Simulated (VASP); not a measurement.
GaAs, 4 atoms in the cell. It takes space group P6_3mc (No. 186, hexagonal). Conventional cell: a = 3.994 Å, b = 3.994 Å, c = 6.586 Å, α = 90.00°, β = 90.00°, γ = 120.00°. Ga (site symmetry 3m) has 4 As at 2.45 to 2.46 Å as nearest neighbours. As (site symmetry 3m) has 4 Ga at 2.45 to 2.46 Å as nearest neighbours. Measurements of this composition are mostly on another form, of space group No. 216.

| Item | Value |
| --- | --- |
| Program | VASP 6.6.1 |
| Task | relaxation of cell and atoms |
| Functional | PBE |
| Dispersion | D3(BJ) |
| Potentials or basis | VASP PAW PBE potentials, release 64 (Ga_d, As) |
| Cutoff | 600 eV |
| k mesh | 12 × 12 × 6 |
| Occupations | gaussian, width 0.1 eV |
| Spin | no spin polarisation |
| Further INCAR settings | ALGO = Normal; EDIFF = 1e-07; IBRION = 2; EDIFFG = -0.005; NSW = 90; ISIF = 3 |

Potentials or basis: VASP PAW PBE potentials, release 64 (Ga_d, As).

Launch:

```bash
$ cat potpaw_PBE.64/Ga_d/POTCAR potpaw_PBE.64/As/POTCAR > POTCAR
$ mpirun -np 1 vasp_std > vasp.out
```

Hardware: 1 thread of Intel(R) Xeon(R) 6975P-C (Granite Rapids) (shared host).

Q: Estimate the wall time of this run.

A: Run time: 2.4 min on 1 thread of Intel(R) Xeon(R) 6975P-C (Granite Rapids) (shared host), peak memory 0.35 GiB. Counts: scf iterations 32, k points 76, ion steps 3.
